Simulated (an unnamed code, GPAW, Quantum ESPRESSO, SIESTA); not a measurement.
One calculation of YSb, 4 ways

```
CELL_PARAMETERS angstrom
0.00000 3.09500 3.09500
3.09500 0.00000 3.09500
3.09500 3.09500 0.00000
ATOMIC_POSITIONS crystal
Sb 0.00000 0.00000 0.00000
Y 0.50000 0.50000 0.50000
```

Alike in all runs: task band structure; functional LDA; k mesh 8 × 8 × 8; occupations fermi-dirac, width 0.05 eV; no spin polarisation; no spin-orbit coupling. LDA stands for any of its common fits. Pressure is positive in compression and, in plane waves, holds the error of the finite cutoff.

```csv
program and potentials,plane-wave cutoff (eV),notes,pressure (GPa)
"SIESTA, files PseudoDojo sr-lda-0.4.1-standard, DZP (energy shift 0.003 Ry; two zetas on semicore shells)",-,atomic basis,-3.84
"Quantum ESPRESSO, GBRV 1.5 LDA",612,-,-4.03
"unnamed code, all-electron LAPW, scalar-relativistic",-,-,-3.87
"GPAW, the program's PAW data sets (release 1.2.1) made for this functional",600,-,-4.11
```

The pressure spans -4.11 (GPAW, the program's PAW data sets (release 1.2.1) made for this functional) to -3.84 GPa (SIESTA, files PseudoDojo sr-lda-0.4.1-standard, DZP (energy shift 0.003 Ry; two zetas on semicore shells)), with all-electron results at -3.87. Rows in atomic bases carry the error of their basis and grid, which can be large.

Differences between rows come from potentials, basis sets and numerical settings, since the functional is the same but for its coding. Runs on potential files found faulty are left out.

Wall-clock times with 2 atoms in the input: LDA band structure in the unnamed code, 8.5 s on one thread, on Arm Neoverse V1 or Arm Neoverse V2. The hosts were shared, and the unnamed code was a development build. The version of Quantum ESPRESSO was 7.5.
